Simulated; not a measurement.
# HgO: ab initio molecular dynamics

Program: an electronic-structure code. Level of theory: DFT PBE+D3(BJ), scalar-relativistic, plane waves, PAW. These are calculated values, not measurements.

### Step 1. The structure to begin with

The structure is cubic, space group Fm-3m (No. 225). Conventional cell: a = 4.934 Å, b = 4.934 Å, c = 4.934 Å, α = 90.00°, β = 90.00°, γ = 90.00°. Hg (site symmetry m-3m) is surrounded by 6 O at 2.47 Å. Around O (site symmetry m-3m) lie 6 Hg at 2.47 Å.

As a file:

```cif
data_structure
_symmetry_space_group_name_H-M 'P 1'
_symmetry_Int_Tables_number 1
_cell_length_a 6.9774
_cell_length_b 6.9774
_cell_length_c 6.9774
_cell_angle_alpha 60.000
_cell_angle_beta 60.000
_cell_angle_gamma 60.000
_cell_volume 240.20
loop_
_atom_site_label
_atom_site_type_symbol
_atom_site_fract_x
_atom_site_fract_y
_atom_site_fract_z
_atom_site_occupancy
Hg1 Hg 0.00000 0.00000 0.00000 1
Hg2 Hg 0.50000 0.00000 0.00000 1
Hg3 Hg 0.00000 0.50000 0.00000 1
Hg4 Hg 0.00000 0.00000 0.50000 1
Hg5 Hg 0.50000 0.50000 0.00000 1
Hg6 Hg 0.50000 0.00000 0.50000 1
Hg7 Hg 0.00000 0.50000 0.50000 1
Hg8 Hg 0.50000 0.50000 0.50000 1
O1 O 0.75000 0.75000 0.75000 1
O2 O 0.25000 0.75000 0.75000 1
O3 O 0.75000 0.25000 0.75000 1
O4 O 0.75000 0.75000 0.25000 1
O5 O 0.25000 0.25000 0.75000 1
O6 O 0.25000 0.75000 0.25000 1
O7 O 0.75000 0.25000 0.25000 1
O8 O 0.25000 0.25000 0.25000 1
```

It goes back to a database entry, which need not be the stable form.

No relaxation comes first: the listed cell is the starting point.

### Step 2. Reference: the perfect supercell

Input file input.yaml:

```yaml
crystal:
  lattice:
    - [-4.933766, 4.933766, 0.0]
    - [-4.933766, 0.0, 4.933766]
    - [0.0, 4.933766, 4.933766]
  atoms:
    - { symbol: Hg, position: [0.0, 0.0, 0.0] }
    - { symbol: Hg, position: [0.5, 0.0, 0.0] }
    - { symbol: Hg, position: [0.0, 0.5, 0.0] }
    - { symbol: Hg, position: [0.0, 0.0, 0.5] }
    - { symbol: Hg, position: [0.5, 0.5, 0.0] }
    - { symbol: Hg, position: [0.5, 0.0, 0.5] }
    - { symbol: Hg, position: [0.0, 0.5, 0.5] }
    - { symbol: Hg, position: [0.5, 0.5, 0.5] }
    - { symbol: O, position: [0.75, 0.75, 0.75] }
    - { symbol: O, position: [0.25, 0.75, 0.75] }
    - { symbol: O, position: [0.75, 0.25, 0.75] }
    - { symbol: O, position: [0.75, 0.75, 0.25] }
    - { symbol: O, position: [0.25, 0.25, 0.75] }
    - { symbol: O, position: [0.25, 0.75, 0.25] }
    - { symbol: O, position: [0.75, 0.25, 0.25] }
    - { symbol: O, position: [0.25, 0.25, 0.25] }
  symmetry: { detect: false }
basis:
  ecutwfc: 420
kpoints:
  mp_grid: { grid: [2, 2, 2], shift: [0.5, 0.5, 0.5] }
hamiltonian:
  xc: pbe
  dispersion: d3bj
scf:
  occupations: { method: gaussian, width: 0.1 }
output:
  forces: true
  stress: true
  eigenvalues: true
```

Started as:

```sh
$ dft run input.yaml --threads 4 --pin off --max-ram 5120MiB --backend cpu --events-out ev --progress --plain --runs-dir out
```

Q: Estimate wall time and peak memory on 4 threads of AMD EPYC 7R43 (Zen 3), shared host.

About 2.6 s, with a peak of 0.86 GiB.
